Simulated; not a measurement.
**Swapping elements in the structure of C**

Theory: DFT r2SCAN, scalar-relativistic, plane waves, PAW. Run with 500 eV cutoff, 18×18×2 k-mesh, Gaussian smearing of 0.10 eV, no spin polarisation.

Starting point, cell and atoms relaxed:

```
C
1.0
     2.45587    0.00000    0.00000
    -1.22793    2.12684    0.00000
     0.00000    0.00000   29.67016
C
12
Direct
  0.66667 0.33333 0.99687
  0.66667 0.33333 0.49688
  0.66667 0.33333 0.73445
  0.66667 0.33333 0.23446
  0.00000 0.00000 0.61567
  0.33333 0.66667 0.23445
  0.00000 0.00000 0.11567
  0.66667 0.33333 0.61567
  0.33333 0.66667 0.73446
  0.33333 0.66667 0.11567
  0.33333 0.66667 0.49687
  0.33333 0.66667 0.99688
```

Each substitution replaces an element on all its sites; cell and atoms are then relaxed within the symmetry of the start. The crystals needn't be the stable forms of their compositions. Lengths are those of the primitive cell. Mesh and smearing follow each crystal's size and gap, and all runs are without spin polarisation.

(1) Give the relaxed structure after C→Ge.

(2) Give the relaxed structure after C→Si.

Results:

(1)
```
Ge
1.0
     4.03405    0.00000    0.00000
    -2.01703    3.49359    0.00000
     0.00000    0.00000   32.33326
Ge
12
Direct
  0.66667 0.33333 0.99881
  0.66667 0.33333 0.52121
  0.66667 0.33333 0.71012
  0.66667 0.33333 0.23252
  0.00000 0.00000 0.61567
  0.33333 0.66667 0.21012
  0.00000 0.00000 0.11567
  0.66667 0.33333 0.61567
  0.33333 0.66667 0.73252
  0.33333 0.66667 0.11567
  0.33333 0.66667 0.49881
  0.33333 0.66667 0.02121
```
The structure is hexagonal, space group P6_3/mmc (No. 194). The conventional cell has a = 4.034 Å, b = 4.034 Å, c = 32.333 Å, α = 90.00°, β = 90.00°, γ = 120.00°. Ge (site symmetry 3m) has 3 Ge at 2.44 Å as nearest neighbours. Ge (site symmetry 3m) has 3 Ge at 2.44 Å as nearest neighbours. Ge (site symmetry -6m2) is surrounded by 3 Ge at 2.33 Å. Around Ge (site symmetry -6m2) lie 3 Ge at 2.33 Å.

(2)
```
Si
1.0
     3.86399    0.00000    0.00000
    -1.93200    3.34631    0.00000
     0.00000    0.00000   30.23346
Si
12
Direct
  0.66667 0.33333 0.00067
  0.66667 0.33333 0.52139
  0.66667 0.33333 0.70995
  0.66667 0.33333 0.23066
  0.00000 0.00000 0.61567
  0.33333 0.66667 0.20995
  0.00000 0.00000 0.11567
  0.66667 0.33333 0.61567
  0.33333 0.66667 0.73066
  0.33333 0.66667 0.11567
  0.33333 0.66667 0.50067
  0.33333 0.66667 0.02139
```
It takes space group P6_3/mmc (No. 194, hexagonal). Conventional cell: a = 3.864 Å, b = 3.864 Å, c = 30.233 Å, α = 90.00°, β = 90.00°, γ = 120.00°. Si (site symmetry 3m) has 3 Si at 2.32 Å as nearest neighbours. Si (site symmetry 3m) is surrounded by 3 Si at 2.32 Å. Si (site symmetry -6m2) is surrounded by 3 Si at 2.23 Å. Si (site symmetry -6m2) has 3 Si at 2.23 Å as nearest neighbours.

Time and hardware: 4 of the runs behind this (r2SCAN cell relaxation; inputs of 12 atoms) took 4 to 12 min of wall time each, on 2 threads of Arm Neoverse V1 or Intel Xeon Platinum 8488C (Sapphire Rapids). Launch command: `dft run input.yaml --threads 2 --pin off --max-ram 5120MiB --backend cpu --events-out ev --progress --plain --runs-dir out`. The hosts were shared, and the program was a development build.
